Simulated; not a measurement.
## MgTl under changes of volume

One of the cells (23.877 Å³/atom); the others are scaled copies at fixed shape and fractional positions:

```
CELL_PARAMETERS angstrom
3.62800 0.00000 0.00000
0.00000 3.62800 0.00000
0.00000 0.00000 3.62800
ATOMIC_POSITIONS crystal
Tl 0.50000 0.50000 0.50000
Mg 0.00000 0.00000 0.00000
```

* Program: an electronic-structure code
* Functional: PBE
* Potentials or basis: built-in PAW
* Cutoff: 420 eV (not typed: the program's choice for these potentials)
* k mesh: 7 × 7 × 7
* Occupations: fermi-dirac, width 0.05 eV
* Spin: no spin polarisation

```csv
volume (Å³/atom),energy over the lowest point (meV/atom),pressure (GPa)
22.444,26.97,4.4
22.922,15.60,3.3
23.399,7.55,2.2
23.877,2.46,1.3
24.354,0.04,0.5
24.832,0.00,-0.2
25.309,?,?
```

Task: What does the run at 25.309 Å³/atom give?

Result: Energy over the lowest point 2.05 meV/atom; pressure -0.8 GPa.

Worked out: A Birch-Murnaghan fit of order 3 (a polynomial in V^(-2/3)) to the other rows has its minimum at 24.60 Å³/atom with B0 = V·E''(V) = 39 GPa and B' = 4.5. It gives 2.11 meV/atom at 25.309 Å³/atom, against the run's 2.05, and -dE/dV = -1.0 GPa, against -0.8.

Energies are extrapolated to zero smearing.

Run times: 7 timed runs behind this (PBE single point; inputs of 2 atoms) took 0.45 to 0.67 s of wall time each (median 0.53 s), on 2 threads of Arm Neoverse V2. Launch command: `dft run input.yaml --threads 2 --pin off --max-ram 5120MiB --backend cpu --events-out ev --progress --plain --runs-dir out`. The hosts were shared, and the program was a development build.
